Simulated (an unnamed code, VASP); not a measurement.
CaF2 in VASP and in the unnamed code

```
CELL_PARAMETERS angstrom
0.00000 3.06588 2.16758
3.06588 0.00000 2.16758
3.06588 3.06588 0.00000
ATOMIC_POSITIONS crystal
Ca 0.00000 0.00000 0.00000
F 0.25000 0.25000 0.25000
F 0.75000 0.75000 0.75000
```

Alike in both runs: task single point; functional PBEsol; k mesh 8 × 8 × 8; occupations gaussian, width 0.05 eV; no spin polarisation.

```csv
,VASP,unnamed code
version,VASP 6.6.1,unnamed code
potentials or method,"VASP PAW PBE potentials, release 64 (Ca_sv, F)","scalar-relativistic, plane waves, PAW"
plane-wave cutoff (eV),520,420
valence electrons in the cell,24,24
```

|  | VASP | unnamed code | unnamed code less VASP |
| --- | --- | --- | --- |
| gap on the k mesh at the Fermi level (eV) | 3.51 | 3.53 | +0.022 |
| least direct gap on the mesh (eV) | 3.57 | 3.60 | +0.023 |
| pressure (GPa) | 1.5 | 1.5 | -0.09 |
| largest component of the traceless stress (GPa) | 35.13 | 35.33 | +0.199 |

Caveats: the PAW data sets were made with another functional, which shifts forces and pressure a little (VASP). Expect the measured gap to be larger: semilocal functionals such as PBEsol lack the derivative discontinuity. A k mesh can miss the band edges.

Run times:

- unnamed code: 1.6 s of wall time on 1 thread (processor not recorded), started by `dft run input.yaml --threads 1 --pin off --max-ram 1228MiB --backend cpu --events-out ev --progress --plain --runs-dir out`.

Each run was timed once on a shared host, so it is rough. A time includes anything else that the run computed. The unnamed code was a development build. These times show the scale of the cost.
